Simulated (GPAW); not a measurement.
Runs of GPAW 26.7.0 on SrO. It takes space group Fm-3m (No. 225, cubic). Conventional cell: a = 5.133 Å, b = 5.133 Å, c = 5.133 Å, α = 90.00°, β = 90.00°, γ = 90.00°. Around Sr (site symmetry m-3m) lie 6 O at 2.57 Å. Around O (site symmetry m-3m) lie 6 Sr at 2.57 Å. 

```tsv
task	level	potentials or basis	spin	cell	k mesh	cutoff (eV)	maxiter	k mesh for the DOS	dos width	convergence	optimizer	grid spacing	other keys	mesh quality	gap on the mesh (eV)	pressure (GPa)	moment (μB)	largest force (eV/Å)
single point	RPBE	the program's PAW data sets (release 1.2.1) made for this functional, pw	collinear, ferromagnetic start	atoms moved at random, drawn with an rms of 0.02 Å	6 × 6 × 6	800	150	-	-	-	-	-	-	not flagged	3.48	6.9	0.00	0.06
single point	BLYP+D3M(BJ)	PAW data sets generated in the run's folder for this functional, pw	off	as given	9 × 9 × 9	800	150	-	-	-	-	-	-	not flagged	(b)	(a)	-	-
density of states	LDA	the program's PAW data sets (release 1.2.1) made for this functional, fd	collinear, ferromagnetic start	as given	7 × 7 × 7	-	150	10 × 10 × 10	0 eV	-	-	0.15 Å	-	not flagged	3.29	-	0.00	-
relaxation of cell and atoms	rSCAN	GPAW PAW data sets (gpaw-data 1.2.1), pw	collinear, ferromagnetic start	relaxed	5 × 5 × 5	800	150	-	-	density=1e-05 energy=1e-05	BFGS	-	-	coarse	4.01	0.0	0.00	-
single point	TPSS	GPAW PAW data sets (gpaw-data 1.2.1), pw	off	cell strained at random at fixed volume	6 × 7 × 6	700	60	-	-	-	-	-	several, not listed	not flagged	3.24	2.6	-	-
relaxation of cell and atoms	PBEint	PAW data sets generated in the run's folder for this functional, pw	off	relaxed to 5 GPa	9 × 9 × 9	800	150	-	-	density=1e-05 energy=1e-05	LBFGS	-	-	not flagged	3.33	5.1	-	-
electron localisation function	TASK	GPAW PAW data sets (gpaw-data 1.2.1), pw	off	atoms moved at random, drawn with an rms of 0.1 Å	6 × 6 × 6	800	150	-	-	-	-	-	-	coarse	5.26	14.1	-	0.73
band structure	BEEF-vdW	GPAW PAW data sets (gpaw-data 1.2.1), pw	SOC, no magnetisation	as given	9 × 9 × 9	800	150	-	-	-	-	-	-	not flagged	3.59	-	-	-
electrostatic potential	BP86	PAW data sets generated in the run's folder for this functional, fd	off	volume scaled by 1.08	9 × 9 × 9	-	150	-	-	-	-	0.16 Å	-	not flagged	3.45	-	-	-
```

Alike in all rows: smearing fermi-dirac 0.05 eV.

Task: Fill in the values left out.

Result: (a) 1.5; (b) 3.55.

Caveats: some runs use coarse meshes; an odd mesh through Γ misses points on the zone boundary, where band edges often lie (some runs); the PAW data sets were made with another functional, which shifts forces and pressure a little (some runs); the real-space grid adds noise to forces (some runs); the real-space grid changes only in steps as the cell moves (some runs); each step starts from the last one's moments, so a moment once lost doesn't come back (some runs); the cutoff is short for stress and forces, so pressures can be off by a GPa or more (some runs); spin-orbit coupling was added after a scalar SCF, so levels and gaps hold it while energy, forces, pressure and moments don't (some runs).

A k mesh can miss the band edges, and rows without SOC leave out spin-orbit coupling on Sr.

Runs at the PBE level aren't shown here.

Cost: 9 timed runs behind this (inputs of 2 atoms) took 18 s to 19 min of wall time each (median 1.8 min), on one thread of Arm Neoverse V1 or Arm Neoverse V2. Of these: BEEF-vdW band structure with spin-orbit coupling, 39 s; PBEint cell relaxation, 42 s; RPBE single point, 1.8 min; rSCAN cell relaxation, 2.3 min; TPSS single point, 19 min. The times give a sense of scale, and aren't a controlled comparison. The hosts were shared with other jobs, which can slow a run.
